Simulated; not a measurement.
Crystal: CrCuSe2.

```
Se Cu Cr
1.0
     1.83800    1.06117    6.45667
    -1.83800    1.06117    6.45667
     0.00000   -2.12234    6.45667
Se Cu Cr
2 1 1
Cartesian
  0.0000 0.0000 5.0556
  0.0000 0.0000 14.3144
  0.0000 0.0000 16.5807
  0.0000 0.0000 0.0000
```

Base run:

* Program: an electronic-structure code
* Functional: PBEsol
* Potentials or basis: built-in PAW
* Cutoff: 420 eV (not typed: the program's choice for these potentials)
* k mesh: 9 × 9 × 9
* Occupations: fermi-dirac, width 0.05 eV
* Spin: no spin polarisation

Its results: band gap on the k mesh none (metal or under the smearing width); pressure -8.5 GPa; largest force 0.835 eV/Å.

Task: The run is repeated on the same cell with these changes: spin from no spin polarisation to collinear spin, antiferromagnetic start. What comes out?

Result: Band gap on the k mesh 0.10 eV, indirect (least direct gap 0.45 eV); pressure -2.7 GPa; net moment -3.00 μB per cell; site moments Se +0.03, +0.07; Cu +0.01; Cr -2.81 μB; largest force 0.807 eV/Å.

Caveats: the PAW data sets come from PBE, with cores solved anew for the run's functional, which leaves a small shift of forces and pressure; odd divisions of the mesh miss points on the zone boundary, where band edges often lie, so the gap on the mesh can be too wide (some runs).

A k mesh can miss the band edges.

Time and hardware: of two timed runs behind this (PBEsol single point; inputs of 4 atoms), the shorter needed 59 s of wall time and the longer 1.7 min, on one thread of Intel Xeon at 2.3 GHz. Launch command: `dft run input.yaml --threads 1 --pin off --max-ram 3584MiB --backend cpu --events-out ev --progress --plain --runs-dir out`. The hosts were shared, so the times are rough. The program was a development build.
